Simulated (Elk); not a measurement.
## NaCl under changes of volume

One of the cells (21.478 Å³/atom); the others are scaled copies at fixed shape and fractional positions:

```
CELL_PARAMETERS angstrom
3.50219 0.00000 0.00000
0.00000 3.50219 0.00000
0.00000 0.00000 3.50219
ATOMIC_POSITIONS crystal
Cl 0.50000 0.50000 0.50000
Na 0.00000 0.00000 0.00000
```

Measurements of this composition are mostly on another form, of space group No. 225.

| Quantity | Value |
| --- | --- |
| Program | Elk 11.2.3 (patched build) |
| Functional | LDA |
| Potentials or basis | APW+lo converged |
| rgkmax | 10 |
| k mesh | 8 × 8 × 8 |
| Occupations | fermi-dirac, width 0.05 eV |
| Spin | no spin polarisation |

```tsv
volume (Å³/atom)	energy over the lowest point (meV/atom)	gap on the mesh (eV)
20.189	0.00	3.81
20.619	5.22	3.73
21.048	11.78	3.67
21.478	?	?
21.907	28.27	3.54
22.337	37.94	3.48
22.766	48.39	3.43
```

What does the run at 21.478 Å³/atom give?

Energy over the lowest point 19.51 meV/atom; gap on the mesh 3.60 eV.

Worked out: A Birch-Murnaghan fit of order 3 (a polynomial in V^(-2/3)) to the other rows has no minimum within the range. It gives 19.52 meV/atom at 21.478 Å³/atom, against the run's 19.51. A straight line through the other rows of the gap, of slope -3.16 eV per unit of ln V, gives 3.61 eV, against the run's 3.60.

Energies are extrapolated to zero smearing.

A mesh can miss the band edges.

Run times: 7 timed runs behind this (LDA equation of state; inputs of 2 atoms) took 18 to 21 s of wall time each (median 19 s), on 4 threads of AMD EPYC 7R43 (Zen 3). Launch command: `OMP_NUM_THREADS=4 elk`. The hosts were shared with other jobs.
